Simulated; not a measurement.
A plane-wave DFT run (scalar-relativistic PAW potentials unless the input names others): input and command.

```yaml
crystal:
  lattice:
    - [4.4350227767, 0.0, 0.0]
    - [0.0, 4.4350227767, 0.0]
    - [0.0, 0.0, 4.4350227767]
  atoms:
    - { symbol: Ba, position: [0.5, 0.5, 0.5] }
    - { symbol: Pb, position: [0.0, 0.0, 0.0] }
    - { symbol: O, position: [0.0, 0.5, 0.0] }
    - { symbol: O, position: [0.0, 0.0, 0.5] }
    - { symbol: O, position: [0.5, 0.0, 0.0] }
basis:
  ecutwfc: 420
kpoints:
  mp_grid: { grid: [8, 8, 8] }
hamiltonian:
  xc: lda+u
scf:
  occupations: { method: gaussian, width: 0.1 }
  max_iter: 80
output:
  forces: true
  eigenvalues: true
  stress: true
```

```bash
dft run input.yaml --threads 1 --pin off --max-ram 2560MiB --backend cpu --events-out ev --progress --plain --runs-dir out
```

Problem. Will this input run?

Solution. The program refuses it, because of an unknown functional (hamiltonian.xc: "pbe" → "lda+u"). With the sound run's settings it is accepted.

Abridged log:
```
Error: YAML parse error: error: line 17 column 7: hamiltonian.xc: unknown variant `lda+u`, expected one of `lda`, `lda-pw`, `pw92`, `pbe`, `pbesol`, `rpbe`, `revpbe`, `blyp`, `pbe0`, `revpbe0`, `b3lyp`, `b3lyp5`, `hse06`, `wpbeh`, `hiss`, `lc_wpbe`, `cam_b3lyp`, `hf`, `r2scan`, `r2scanh`, `r2scan0`, `r2scan50`
  --> <input>:17:7
   |
15 |   mp_grid: { grid: [8, 8, 8] }
16 | hamiltonian:
17 |   xc: lda+u
   |       ^ hamiltonian.xc: unknown variant `lda+u`, expected one of `lda`, `lda-pw`, `pw92`, `pbe`, `pbesol`, `rpbe`, `revpbe`, `blyp`, `pbe0`, `revpbe0`, `b3lyp`, `b3lyp5`, `hse06`, `wpbeh`, `hiss`, `lc_wpbe`, `cam_b3lyp`, `hf`, `r2scan`, `r2scanh`, `r2scan0`, `r2scan50`
18 | scf:
19 |   occupations: { method: gaussian, width: 0.1 }
   |
```